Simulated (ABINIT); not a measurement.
Ga in ABINIT: the effect of target pressure

Ga:

```
Ga
1.0
     2.77842    0.00000    0.00000
     0.00000    3.28161    0.00000
    -1.34343    0.00000    3.99027
Ga
2
Direct
  0.13460 0.75000 0.77017
  0.86540 0.25000 0.22983
```

This isn't the form of Ga at room conditions, which is orthorhombic.

Alike in all runs:

```yaml
Program: ABINIT 10.8.3 (patched build)
Task: relaxation of cell and atoms
Functional: PBEsol
Potentials_or_basis: JTH PAW PBE v2.0
Cutoff: 463 eV
k_mesh: 8 × 6 × 6
Occupations: fermi-dirac, width 0.05 eV
Spin: no spin polarisation
```

Each run relaxes the cell or the atoms first.

**Question.** One run gave: relaxed volume 15.98 Å³/atom. Which target pressure did it use?
A. 0 GPa
B. 20 GPa
C. 10 GPa

**Answer.** C.

```csv
target pressure,relaxed volume (Å³/atom)
0 GPa,17.97
10 GPa,15.98
20 GPa,14.77
```

Caveats: the PAW data sets were made with another functional, which shifts forces and pressure a little; the volume moved by over 15 % (some runs).

Runs at the PBE level aren't shown here.

Run times: 3 timed runs behind this (PBEsol cell relaxation; inputs of 2 atoms) took 12 to 14 min of wall time each, on one thread of AMD EPYC 7R43 (Zen 3). Launch command: `abinit run.abi > log 2>&1`. The hosts were shared, so the times are rough.
